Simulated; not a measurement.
**What moves the pressure of O?**

```
CELL_PARAMETERS angstrom
0.00000 2.10755 3.34485
1.47835 0.00000 3.34485
1.47835 2.10755 0.00000
ATOMIC_POSITIONS crystal
O 0.08710 0.08710 0.91290
O 0.91290 0.91290 0.08710
```

Atoms are numbered in the order listed.

Conventional cell: a = 2.957 Å, b = 4.215 Å, c = 6.690 Å, α = 90.00°, β = 90.00°, γ = 90.00°. Around O (atom 1) lie 1 O at 1.17 Å.

The cell comes from COD entry 2106877, which wasn't checked; take it as a given geometry.

Solid oxygen carries moments on its molecules; these runs leave spin out.

Level of theory: DFT, PBE, all-electron LAPW, scalar-relativistic.

Sampling and basis: a Γ-centred 12×12×12 k mesh, Fermi–Dirac smearing of 0.01 eV, basis error target 0.25 meV/atom, no spin polarisation.

In this reference run the pressure is 13.0 GPa (positive in compression). Each change below is made alone, on the same k mesh, with fractional coordinates held unless an atom is moved; x, y and z are the Cartesian axes.

Question: Order the changes by the shift of the pressure, most negative first.
A. functional r2scan
B. functional lda
C. functional pbesol
D. volume scaled by 0.98
E. no relativity
F. volume scaled by 1.02

Answer: B (-10.3 GPa), A (-5.9 GPa), C (-4.7 GPa), F (-2.9 GPa), E (0.0 GPa), D (+3.2 GPa).

Cost: 7 timed runs behind this (inputs of 2 atoms) took 61 s to 2.6 min of wall time each (median 2.1 min), on one thread of Arm Neoverse V1 (where recorded). Launch command: `dft run input.yaml --threads 1 --pin off --max-ram 2048MiB --backend cpu --events-out ev --progress --plain --runs-dir out`. Some hosts were shared with other jobs. The program was a development build.
